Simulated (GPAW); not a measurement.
# AlRh (Pm-3m) in GPAW: equation of state

Aim: energy against volume of AlRh in PBE, for its equilibrium volume and stiffness.

Everything below comes from runs of GPAW 26.7.0. Logs are shortened: lines on timing, memory, paths and dates and some standing lists are left out, and cuts for length are marked. The log counts tension as positive stress, the text compression.

## Step 1: The structure

It takes space group Pm-3m (No. 221, cubic). The conventional cell has a = 2.977 Å, b = 2.977 Å, c = 2.977 Å, α = 90.00°, β = 90.00°, γ = 90.00°. Rh (site symmetry m-3m) has 8 Al at 2.58 Å as nearest neighbours. Al (site symmetry m-3m) is surrounded by 8 Rh at 2.58 Å.

The cell comes from a database or a generator and needn't be the stable form of this composition.

## Step 2: Equation of state, PBE

Contents of run.py:

```python
from ase import Atoms
from ase.eos import EquationOfState
from ase.io import Trajectory
from ase.units import GPa
from gpaw import GPAW, PW

atoms = Atoms(['Rh', 'Al'],
              cell=[[2.97732247, 0.0, 0.0],
                    [0.0, 2.97732247, 0.0],
                    [0.0, 0.0, 2.97732247]],
              scaled_positions=[[0.5, 0.5, 0.5],
                                [0.0, 0.0, 0.0]],
              pbc=True)

traj = Trajectory('eos.traj', 'w')
volumes, energies = [], []
for x in [0.94, 0.96, 0.98, 1.0, 1.02, 1.04, 1.06]:
    a = atoms.copy()
    a.set_cell(atoms.cell * x**(1 / 3), scale_atoms=True)
    calc = GPAW(mode=PW(600),
                xc='PBE',
                kpts={'size': (9, 9, 9), 'gamma': True},
                occupations={'name': 'fermi-dirac', 'width': 0.05},
                nbands=19,
                convergence={'density': 1e-05, 'energy': 1e-05},
                maxiter=150,
                txt=f'eos-{x:.2f}.txt')
    a.calc = calc
    energies.append(a.get_potential_energy(force_consistent=True))
    volumes.append(a.get_volume())
    p = -a.get_stress()[:3].mean() / GPa
    calc.write(f'eos-{x:.2f}.gpw')
    traj.write(a)
    print(f'{x:.2f} {volumes[-1]:10.4f} A^3 {energies[-1]:14.6f} eV {p:9.3f} GPa', flush=True)

v0, e0, B = EquationOfState(volumes, energies, eos='birchmurnaghan').fit()
print(f'V0 = {v0:.4f} A^3, E0 = {e0:.6f} eV, B0 = {B / GPa:.2f} GPa')
```

Potentials or basis: GPAW PAW data sets (gpaw-data 1.2.1), pw.

Launch:

```bash
$ OMP_NUM_THREADS=1 python run.py
```

Standard output:

```text
__  _  _
 | _ |_)|_||  |
 |__||  | ||/\| - 26.7.0

Input parameters:
  mode=PW(ecut=600.0),
  convergence={'density': 1e-05, 'energy': 1e-05},
  kpts=MonkhorstPack(size=(9, 9, 9), gamma=True),
  maxiter=150,
  nbands=19,
  occupations=Occupations(name='fermi-dirac', width=0.05),
  xc=XC(name='PBE')

Diagonalizing LCAO Hamiltonian
Converting LCAO to pw mode
   .------.
  /|      |
 * |      |
 | |  Rh  |
 | .------.
 |/      /
 Al-----*

Atoms  # Å, Bohr magnetons
|   | symbol |        x |        y |        z |    initial magnetic moments |
|---|--------|----------|----------|----------|-----------------------------|
| 0 |     Rh | 1.458272 | 1.458272 | 1.458272 | ( 0.0000,  0.0000,  0.0000) |
| 1 |     Al | 0.000000 | 0.000000 | 0.000000 | ( 0.0000,  0.0000,  0.0000) |

Unit cell  # Å
| periodic |        x |        y |        z |  lengths |    angles |
|----------|----------|----------|----------|----------|-----------|
|      yes | 2.916544 | 0.000000 | 0.000000 | 2.916544 | 90.000000 |
|      yes | 0.000000 | 2.916544 | 0.000000 | 2.916544 | 90.000000 |
|      yes | 0.000000 | 0.000000 | 2.916544 | 2.916544 | 90.000000 |

Number of symmetries: 48
Symmetry operations  # r_c * U_cc + t_c -> r_c
|    | kind |            matrix            |
|----|------|------------------------------|
|  0 |  E   |  1, 0, 0,  0, 1, 0,  0, 0, 1 |
|  1 |  σ   |  1, 0, 0,  0, 1, 0,  0, 0,-1 |
|  2 |  σ   |  1, 0, 0,  0, 0, 1,  0, 1, 0 |
|  3 |  C4  |  1, 0, 0,  0, 0, 1,  0,-1, 0 |
|  4 |  C4  |  1, 0, 0,  0, 0,-1,  0, 1, 0 |
|  5 |  σ   |  1, 0, 0,  0, 0,-1,  0,-1, 0 |
|  6 |  σ   |  1, 0, 0,  0,-1, 0,  0, 0, 1 |
|  7 |  C2  |  1, 0, 0,  0,-1, 0,  0, 0,-1 |
|  8 |  σ   |  0, 1, 0,  1, 0, 0,  0, 0, 1 |
|  9 |  C2  |  0, 1, 0,  1, 0, 0,  0, 0,-1 |
| 10 |  C3  |  0, 1, 0,  0, 0, 1,  1, 0, 0 |
| 11 |  S6  |  0, 1, 0,  0, 0, 1, -1, 0, 0 |
| 12 |  S6  |  0, 1, 0,  0, 0,-1,  1, 0, 0 |
| 13 |  C3  |  0, 1, 0,  0, 0,-1, -1, 0, 0 |
| 14 |  C4  |  0, 1, 0, -1, 0, 0,  0, 0, 1 |
| 15 |  S4  |  0, 1, 0, -1, 0, 0,  0, 0,-1 |
| 16 |  C3  |  0, 0, 1,  1, 0, 0,  0, 1, 0 |
| 17 |  S6  |  0, 0, 1,  1, 0, 0,  0,-1, 0 |
| 18 |  σ   |  0, 0, 1,  0, 1, 0,  1, 0, 0 |
| 19 |  C4  |  0, 0, 1,  0, 1, 0, -1, 0, 0 |
| 20 |  C2  |  0, 0, 1,  0,-1, 0,  1, 0, 0 |
| 21 |  S4  |  0, 0, 1,  0,-1, 0, -1, 0, 0 |
| 22 |  S6  |  0, 0, 1, -1, 0, 0,  0, 1, 0 |
| 23 |  C3  |  0, 0, 1, -1, 0, 0,  0,-1, 0 |
| 24 |  S6  |  0, 0,-1,  1, 0, 0,  0, 1, 0 |
| 25 |  C3  |  0, 0,-1,  1, 0, 0,  0,-1, 0 |
| 26 |  C4  |  0, 0,-1,  0, 1, 0,  1, 0, 0 |
| 27 |  σ   |  0, 0,-1,  0, 1, 0, -1, 0, 0 |
| 28 |  S4  |  0, 0,-1,  0,-1, 0,  1, 0, 0 |
| 29 |  C2  |  0, 0,-1,  0,-1, 0, -1, 0, 0 |
| 30 |  C3  |  0, 0,-1, -1, 0, 0,  0, 1, 0 |
| 31 |  S6  |  0, 0,-1, -1, 0, 0,  0,-1, 0 |
| 32 |  C4  |  0,-1, 0,  1, 0, 0,  0, 0, 1 |
| 33 |  S4  |  0,-1, 0,  1, 0, 0,  0, 0,-1 |
| 34 |  S6  |  0,-1, 0,  0, 0, 1,  1, 0, 0 |
| 35 |  C3  |  0,-1, 0,  0, 0, 1, -1, 0, 0 |
| 36 |  C3  |  0,-1, 0,  0, 0,-1,  1, 0, 0 |
| 37 |  S6  |  0,-1, 0,  0, 0,-1, -1, 0, 0 |
| 38 |  σ   |  0,-1, 0, -1, 0, 0,  0, 0, 1 |
| 39 |  C2  |  0,-1, 0, -1, 0, 0,  0, 0,-1 |
| 40 |  σ   | -1, 0, 0,  0, 1, 0,  0, 0, 1 |
| 41 |  C2  | -1, 0, 0,  0, 1, 0,  0, 0,-1 |
| 42 |  C2  | -1, 0, 0,  0, 0, 1,  0, 1, 0 |
| 43 |  S4  | -1, 0, 0,  0, 0, 1,  0,-1, 0 |
| 44 |  S4  | -1, 0, 0,  0, 0,-1,  0, 1, 0 |
| 45 |  C2  | -1, 0, 0,  0, 0,-1,  0,-1, 0 |
| 46 |  C2  | -1, 0, 0,  0,-1, 0,  0, 0, 1 |
| 47 |  i   | -1, 0, 0,  0,-1, 0,  0, 0,-1 |

BZ-sampling:
  Number of BZ points: 729
  Number of IBZ points: 35

  Monkhorst-Pack size: [9, 9, 9]
  Monkhorst-Pack shift: [0, 0, 0]

K-points  # in reciprocal-cell coordinates
|     |                                coordinates |     weight |
|-----|--------------------------------------------|------------|
|   0 | (  0.00000000,   0.00000000,   0.00000000) | 0.00137174 |
|   1 | (  0.11111111,   0.00000000,   0.00000000) | 0.00823045 |
|   2 | (  0.11111111,   0.11111111,   0.00000000) | 0.01646091 |
|   3 | (  0.11111111,   0.11111111,   0.11111111) | 0.01097394 |
|   4 | (  0.22222222,   0.00000000,   0.00000000) | 0.00823045 |
|   5 | (  0.22222222,   0.11111111,   0.00000000) | 0.03292181 |
|   6 | (  0.22222222,   0.11111111,   0.11111111) | 0.03292181 |
|   7 | (  0.22222222,   0.22222222,   0.00000000) | 0.01646091 |
|   8 | (  0.22222222,   0.22222222,   0.11111111) | 0.03292181 |
|   9 | (  0.22222222,   0.22222222,   0.22222222) | 0.01097394 |
| ... |                                            |            |
|  34 | (  0.44444444,   0.44444444,   0.44444444) | 0.01097394 |

Plane wave coefficients: 849
Cutoff: 600.0 eV

Spin-components: 1 (collinear spins)
Bands:           19
Projectors:      11
Spin-degeneracy: 2
Datatype:        complex128

Density:
  Valence electrons: 18.0
  Components: 1
  Grid points: [18 18 18]
  Charge: 0.0  # |e|

Potential:
  Grid points: [18 18 18]

species:
  Rh:
    name:    Rhodium
    Z:       45.0
    valence: 15
    core:    30
    charge:  0.0  # [|e|]
    compensation charges:
      type: gauss
      rc: 0.38  # [Å]
      lmax: 2
    cutoffs:
      filter: 2.48  # [Å]
      core: 2.35  # [Å]
    projectors
    | kind |    occ | energy [eV] | rcut [Å] |
    |------|--------|-------------|----------|
    |   5s |  1.000 |      -4.297 |    1.270 |
    |   4p |  6.000 |     -50.429 |    1.381 |
    |   5p |  0.000 |      -0.852 |    1.381 |
    |   4d |  8.000 |      -5.942 |    1.244 |
    |    s |        |      22.915 |    1.270 |
    |    d |        |      21.270 |    1.244 |

    Using partial waves for Rh as LCAO basis

  Al:
    name:    Aluminium
    Z:       13.0
    valence: 3
    core:    10
    charge:  0.0  # [|e|]
    compensation charges:
      type: gauss
      rc: 0.34  # [Å]
      lmax: 2
    cutoffs:
      filter: 1.91  # [Å]
      core: 2.36  # [Å]
    projectors
    | kind |    occ | energy [eV] | rcut [Å] |
    |------|--------|-------------|----------|
    |   3s |  2.000 |      -7.753 |    1.085 |
    |   3p |  1.000 |      -2.712 |    1.085 |
    |    s |        |      19.459 |    1.085 |
    |    p |        |      24.499 |    1.085 |
    |    d |        |       0.000 |    1.085 |

    Using partial waves for Al as LCAO basis

Reference energy: -136738.070265  # eV

eigensolver:
  PPCG
  Converge bands: occupied
  niter=2

density mixing:
  MSR1-Mixer
  Pratt-step length: 0.05
  Maximum mixing coefficient: 0.75
  Old densities: 10
  SVD Regularization: 0.005
  Good broyden scale: 1.0
  Trust region scale: 1.0
  Backstep threshold: 4.0
  History deletion threshold: 6.0
  Fourier metric: weight=20.0, sigma=0.015

occupation numbers:
  Fermi-Dirac:
    width: 0.0500  # eV

poisson solver:
  ecut: 4800.0  # eV

xc functional:
  name: PBE with 2 nearest neighbor stencil

convergence criteria:
- Maximum integral of absolute [dens]ity change: 1e-05 electrons / valence electron
- Maximum [total energy] change in last 3 cyles: 1e-05 eV / valence electron
- Maximum integral of absolute [eigenst]ate change: 4e-08 eV^2 / valence electron
maximum number of iterations: 150

SCF iterations
|iter     | |      energy | eigst |  dens |
|---------|-|-------------|-------|-------|
|iter:   1| |  -13.684308 | +0.46 |       |
|iter:   2| |  -13.459258 | -2.40 | -1.03 |
|iter:   3| |  -13.018197 | -1.95 | -1.10 |
|iter:   4| |  -13.003848 | -2.98 | -1.63 |
|iter:   5| |  -13.001858 | -2.92 | -1.90 |
|iter:   6| |  -13.002132 | -4.82 | -2.83 |
|iter:   7| |  -13.002213 | -5.08 | -3.19 |
|iter:   8| |  -13.002213c| -7.35 | -4.13 |
|iter:   9| |  -13.002214c| -7.82c| -4.42 |
|iter:  10| |  -13.002214c| -8.55c| -5.94c|

Converged in 10 steps
Energy contributions relative to reference atoms: (reference = -136738.070265)

Energy contributions:
  Kinetic:          16.329062
  Coulomb:         -13.877610
  Zero:             -0.049853
  External:          0.000000
  Xc:              -15.402759
  Entropy:          -0.002108
  Spinorbit:         0.000000
  ----------------------------
  Free energy:     -13.003268
  Extrapolated:    -13.002214

dipole moment: (-4.975526, -4.975526, -4.975526)  # |e|*Ang

Fermi level: 12.026
Eigenvalues  # (at kpt = [0.000, 0.000, 0.000])
| band index |      eig [eV] | occ [0-2] |
|------------|---------------|-----------|
|          0 |       -34.823 |     2.000 |
|          1 |       -34.823 |     2.000 |
|          2 |       -34.823 |     2.000 |
|          3 |         0.739 |     2.000 |
|          4 |         6.665 |     2.000 |
|          5 |         6.665 |     2.000 |
[... 9 lines left out ...]
|         15 |        32.065 |     0.000 |
|         16 |        32.123 |     0.000 |
|        ... |               |           |
|         18 |        33.406 |     0.000 |

No gap
No difference between direct/indirect transitions

Stress tensor  # eV/Ang^3
|         x |         y |         z |
|-----------|-----------|-----------|
| -0.139866 |  0.000000 |  0.000000 |
|  0.000000 | -0.139866 |  0.000000 |
|  0.000000 |  0.000000 | -0.139866 |

# Writing to eos-0.94.gpw (mode='')
```

stdout:

```text
0.94    24.8088 A^3     -13.003268 eV    22.409 GPa
0.96    25.3366 A^3     -13.067384 eV    16.587 GPa
0.98    25.8645 A^3     -13.113331 eV    11.363 GPa
1.00    26.3923 A^3     -13.142951 eV     6.673 GPa
1.02    26.9202 A^3     -13.157924 eV     2.462 GPa
1.04    27.4480 A^3     -13.159741 eV    -1.319 GPa
1.06    27.9759 A^3     -13.149754 eV    -4.713 GPa
V0 = 27.2596 A^3, E0 = -13.160518 eV, B0 = 192.26 GPa
```

eos-0.98.txt:

```text
SCF iterations
|iter     | |      energy | eigst |  dens |
|---------|-|-------------|-------|-------|
|iter:   1| |  -13.766354 | +0.45 |       |
|iter:   2| |  -13.549494 | -2.40 | -1.03 |
|iter:   3| |  -13.129480 | -1.95 | -1.10 |
|iter:   4| |  -13.114649 | -3.04 | -1.63 |
|iter:   5| |  -13.111838 | -2.97 | -1.89 |
[... 42 lines left out ...]
|         15 |        31.173 |     0.000 |
|         16 |        31.993 |     0.000 |
|        ... |               |           |
|         18 |        32.281 |     0.000 |

No gap
No difference between direct/indirect transitions

Stress tensor  # eV/Ang^3
|         x |         y |         z |
|-----------|-----------|-----------|
| -0.070920 | -0.000000 |  0.000000 |
| -0.000000 | -0.070920 |  0.000000 |
|  0.000000 |  0.000000 | -0.070920 |

# Writing to eos-0.98.gpw (mode='')
```

Run time: 95 s. Hardware: 1 thread of Arm Neoverse V1, shared host; peak memory 0.2 GiB.

Results:

* Equilibrium volume: 13.63 Å³/atom
* Bulk modulus: 192 GPa
* Pressure derivative of the bulk modulus: 4.5

Energy against volume, from the lowest point:
```csv
volume (Å³/atom),energy (meV/atom)
12.404,78.24
12.668,46.18
12.932,23.21
13.196,8.40
13.460,0.91
13.724,0.00
13.988,4.99
```
